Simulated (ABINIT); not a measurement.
Crystal: MgSe.

```
Se Mg
1.0
     0.00000    2.96893    2.96893
     2.96893    0.00000    2.96893
     2.96893    2.96893    0.00000
Se Mg
1 1
Direct
  0.75000 0.75000 0.75000
  0.00000 0.00000 0.00000
```

The cell comes from a database or a generator and needn't be the stable form of this composition.

Program: ABINIT 10.8.3 (patched build). Alike in all runs: task band structure; no spin polarisation; cell as given; k mesh 8 × 8 × 8; smearing fermi-dirac 0.05 eV.

Q: Order these runs on this cell by their band gap on the k mesh, lowest first.
A. level TB-mBJ; potentials or basis JTH PAW LDA v2.0; cutoff (eV) 626; fine-grid cutoff 1224.51 eV
B. level r2SCAN; potentials or basis JTH PAW PBE v2.0; cutoff (eV) 626; fine-grid cutoff 1224.51 eV
C. level PBEsol; potentials or basis JTH PAW PBE v2.0; cutoff (eV) 517; fine-grid cutoff 1034.03 eV

A: C (2.53 eV), B (3.36 eV), A (4.19 eV).

Caveats: the constant c of TB-mBJ comes from the pseudo density here, which moves gaps by up to 0.3 eV between sets of potentials (some runs).

Wall times with 2 atoms in the input: PBEsol band structure, 63 s; r2SCAN band structure, 5.1 min; TB-mBJ band structure, 8.1 min. They ran on one thread of Arm Neoverse V1. The times give a sense of scale, and aren't a controlled comparison. The hosts were shared with other jobs, which can slow a run.
